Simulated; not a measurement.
**Energy against total moment in YbGe$_{2}$Ru$_{2}$**

We look at YbGe$_{2}$Ru$_{2}$: a measured crystal structure (space group I4/mmm), with 5 atoms per cell. Sizeable forces remain on the atoms, so the positions aren't those of the computed minimum. Source: COD entry 1538038; it may be a high-temperature, high-pressure or metastable form.

```
CELL_PARAMETERS angstrom
-2.10150 2.10150 4.88150
2.10150 -2.10150 4.88150
2.10150 2.10150 -4.88150
ATOMIC_POSITIONS crystal
Ge 0.37500 0.37500 0.00000
Ge 0.62500 0.62500 0.00000
Ru 0.75000 0.25000 0.50000
Ru 0.25000 0.75000 0.50000
Yb 0.00000 0.00000 0.00000
```

Atoms are numbered from 1 in the order listed.

Computed with DFT, PBE+U, PAW, plane waves, scalar-relativistic.

```json
{
 "Hubbard term (Dudarev form)": "U − J = 5.3 eV on Yb f, on Löwdin-orthonormalised all-electron atomic orbitals",
 "Plane-wave cutoff": "420 eV",
 "k-point mesh": "6×6×7 (Γ-centred)",
 "Occupations": "Fermi–Dirac smearing, 0.1 eV",
 "Valence electrons": "84"
}
```

Moments by site are taken inside atomic spheres; the rest lies between them.

Spin–orbit coupling is left out, so orbital moments of the f shell are missing. The cell's symmetry can hold the f shell in a filling that isn't the lowest. A static U favours moments and orbital order; the result depends on U and need not be the measured state. The U is a test value, not one fitted to this metal, and a U on a metal's d shells tends to overstate moments.

For a metal this mesh leaves errors of several meV/atom. The mesh has less symmetry than the lattice, which lowers the symmetry of the run.

The total moment of the cell is held fixed (separate Fermi levels for the two spins), shared at the start among the Ru, Yb atoms with one sign; no search for lower states follows. F is the free energy per cell, and F(lowest) that of the lowest run, the runs with a free moment included. Each row is one local solution, which need not be the lowest state at that M. The run at M = 0 starts without moments and gives the spin-unpolarised solution; a state with cancelling moments wasn't tried, and may lie lower.

The run at M = 1.50 μB took 44 s on 2 threads of Intel(R) Xeon(R) Platinum 8488C (shared host), peak memory 1 GiB.

```
fixed M (μB/cell)  F − F(lowest) (meV/cell)  moments of Ru3 Ru4 Yb5 (μB)
             0.00                         0               0.00 0.00 0.00
             0.38                        16               0.12 0.12 0.03
             0.75                        65               0.24 0.24 0.06
             1.12                         ?                            ?
             1.50                       275               0.46 0.46 0.14
             1.88                       447               0.56 0.56 0.18
             2.25                         ?                            ?
             2.62                       909               0.77 0.77 0.26
             3.00                      1207               0.89 0.89 0.29
```

(1) Fill in the row for M = 1.12 μB.

(2) Fill in the row for M = 2.25 μB.

Answers

(1) 147 meV; moments Ru3 0.35, Ru4 0.35, Yb5 0.10 μB.

(2) 656 meV; moments Ru3 0.66, Ru4 0.66, Yb5 0.22 μB.

With the constraint released: “parallel moments scaled by 0.1, free total moment [Ru3 0.20, Ru4 0.20, Yb5 0.10 μB]” ends at 0.00 μB, 0 meV; “parallel moments, free total moment [Ru3 2.00, Ru4 2.00, Yb5 1.00 μB]” ends at 0.00 μB, 0 meV.
